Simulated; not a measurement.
# YAs (Fm-3m): calculation against reference values

From the experimental literature:
- lattice constant a: 578.6 pm (cubic cell edge; a printed reference work on rock salt type crystal structures and defects)

YAs (started from an entry of an open crystallographic database), relaxed with r2SCAN. Space group Fm-3m (No. 225), cubic; a = 5.826 Å in the conventional setting, 24.71 Å³ an atom. Y is surrounded by 6 As at 2.91 Å; As is surrounded by 6 Y at 2.91 Å. Calculated for a static, non-magnetic cell.

```
Y As
1.0
     0.00000    2.91280    2.91280
     2.91280    0.00000    2.91280
     2.91280    2.91280    0.00000
Y As
1 1
Direct
  0.50000 0.50000 0.50000
  0.00000 0.00000 0.00000
```

Calculated gaps on this cell:
```csv
level,k mesh,gap (eV),edges,least direct gap (eV)
PBE,8×8×8,none (overlap 0.87),–,0.34
r2SCAN,8×8×8,none (overlap 0.56),–,0.69
```

Calculation and measurement side by side:
- Lattice constant a, measured 5.786 Å: PBE 5.824 (+0.7 %), r2SCAN 5.826 (+0.7 %).
The calculated lattice is static; the measured one holds thermal expansion and zero-point motion. Reports marked as nanostructured, strained, doped, implanted or mixed samples, and transport gaps, were set aside.

The runs are scalar-relativistic, without spin-orbit coupling.

Where bands overlap the cell is a metal at that level, and these k meshes limit energies, forces and stress.

Wall time of the runs with 2 atoms in the input: PBE band structure, 1.4 s; PBE relaxation, 3.1 s; r2SCAN single point, 3.1 s; r2SCAN relaxation, 8.7 s. They ran on 2 threads (processor not recorded). Launch command: `dft run input.yaml --threads 2 --pin off --max-ram 2211MiB --backend cpu --events-out ev --progress --plain --runs-dir out`. This isn't a like-for-like benchmark. The program was a development build.
